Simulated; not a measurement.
# LaNiC2: single point with PBE

LaNiC2:

```
CELL_PARAMETERS angstrom
3.99680 0.00000 0.00000
0.00000 2.26940 3.05973
0.00000 -2.26940 3.05973
ATOMIC_POSITIONS crystal
La 0.00485 0.01022 0.00301
Ni 0.49652 0.59918 0.61966
C 0.49158 0.15460 0.43282
C 0.50063 0.45183 0.14727
```

The cell is a database's computed one.

The cell isn't the ideal one: atoms moved at random, drawn with an rms of 0.05 Å.

```
Program             : unnamed code
Task                : single point
Functional          : PBE
Potentials or basis : built-in PAW
Cutoff              : 420 eV (not typed: the program's choice for these potentials)
k mesh              : 7 × 7 × 7
Occupations         : fermi-dirac, width 0.05 eV
Spin                : collinear spin, ferromagnetic start
Starting moments    : [0.0, 1.0, 0.0, 0.0] μB
```

```json
{"Pressure": "3.8 GPa", "Largest force": "2.246 eV/Å", "Band gap on the k mesh": "none (metal or under the smearing width)", "Net moment": "0.00 μB per cell", "Absolute moment": "0.00 μB per cell"}
```

Forces on the atoms (eV/Å):
```
La  -0.216 -0.040 -0.459
Ni   0.088  1.069  0.114
C    0.113 -2.225  0.291
C    0.015  1.196  0.055
```

Stress tensor (GPa, compression positive):
```
 1.63  0.21  0.44
 0.21  8.15 -0.49
 0.44 -0.49  1.72
```

Levels at points of the mesh, in eV from the Fermi level:
Spin up:
| k point | band 15 | band 16 | band 17 | band 18 | band 19 | band 20 | band 21 | band 22 |
| --- | --- | --- | --- | --- | --- | --- | --- | --- |
| (0.00, 0.00, 0.00) | -2.60 | -2.22 | -1.60 | -1.00 | 0.31 | 0.61 | 1.02 | 2.00 |
Spin down:
| k point | band 14 | band 15 | band 16 | band 17 | band 18 | band 19 | band 20 | band 21 | band 22 | band 23 |
| --- | --- | --- | --- | --- | --- | --- | --- | --- | --- | --- |
| (0.00, 0.00, 0.00) | -3.20 | -2.60 | -2.22 | -1.60 | -1.00 | 0.31 | 0.61 | 1.02 | 2.00 | 2.32 |

Wall time 48 s on 2 threads of Intel(R) Xeon(R) Processor @ 2.70GHz, with other jobs on the host, peak memory 0.73 GiB.

Caveat: the starting moments weren't kept. The run has no spin-orbit coupling, so splittings on La are missing.
